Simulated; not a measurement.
Relaxed bulk BaMg$_{2}$Sb$_{2}$:

```yaml
crystal:
  lattice:
    - [4.81207, 0.00000, 0.00000]
    - [-2.40603, 4.16737, 0.00000]
    - [0.00000, 0.00000, 8.19176]
  atoms:
    - { symbol: Ba, position: [0.00000, 0.00000, 0.00000] }
    - { symbol: Mg, position: [0.33333, 0.66667, 0.62374] }
    - { symbol: Mg, position: [0.66667, 0.33333, 0.37626] }
    - { symbol: Sb, position: [0.33333, 0.66667, 0.26725] }
    - { symbol: Sb, position: [0.66667, 0.33333, 0.73275] }
```

Miller indices refer to the conventional cell of P-3m1 (No. 164), a = 4.812 Å, b = 4.812 Å, c = 8.192 Å, α = 90.00°, β = 90.00°, γ = 120.00°. The bulk's gap is 0.90 eV.

The (001) slab of 10 planes, 14.2 Å thick with 15 Å of vacuum as cut; outer planes Ba (top) and Sb (bottom).

Computed with an electronic-structure code, DFT PBE, scalar-relativistic, plane waves, PAW. Plane waves to 420 eV, a k mesh through Γ of 6×6×1 on the computed 10-atom cell and Gaussian smearing (0.05 eV); no spin polarisation. A dipole correction removes the field between periodic images along c.

This cut of an insulator is polar or leaves open shells, so the slab is metallic here; real surfaces compensate by reconstruction or adsorbates. The slab's middle planes relax by over 3 % too, so it holds no bulk-like region.

Results for the relaxed slab:

* Surface energy (mean of both faces): 1.09 J/m²
* Gap of the slab on the mesh: none (metal or semimetal)
* Work function: 3.01 eV (top), 5.63 eV (bottom)
* Dipole of the slab along +c, per cell: 0.29 e·Å

Relaxation lowers the energy by 0.039 J/m² a face; the largest move is 0.137 Å.

```
plane (bottom to top) atoms spacing to next, bulk (Å) relaxed (Å) change (%)
                    1     Sb                      0.893        0.898        +0.5
                    2     Mg                      2.027        1.980        -2.3
                    3     Mg                      0.893        1.064       +19.1
                    4     Sb                      2.189        2.035        -7.0
                    5     Ba                      2.189        2.383        +8.9
                    6     Sb                      0.893        0.773       -13.5
                    7     Mg                      2.027        2.056        +1.4
                    8     Mg                      0.893        1.013       +13.5
                    9     Sb                      2.189        2.042        -6.7
                   10     Ba
```

Spin-orbit coupling is left out, which matters for the bands of heavy elements. In some of the runs charge leaks into the vacuum, so their work functions can be off.

Wall times, where recorded: PBE cell relaxation (5 atoms), 32 s on 4 threads; PBE single point (2 runs, 5 to 10 atoms), 27 to 40 s each on one thread; PBE relaxation (10 atoms), 4.2 min on one thread. They ran on AMD EPYC 7R43 (Zen 3) or Intel Xeon Platinum 8259CL (Skylake/Cascade Lake), where recorded. This isn't a like-for-like benchmark. Some hosts were shared with other jobs. The program was a development build.
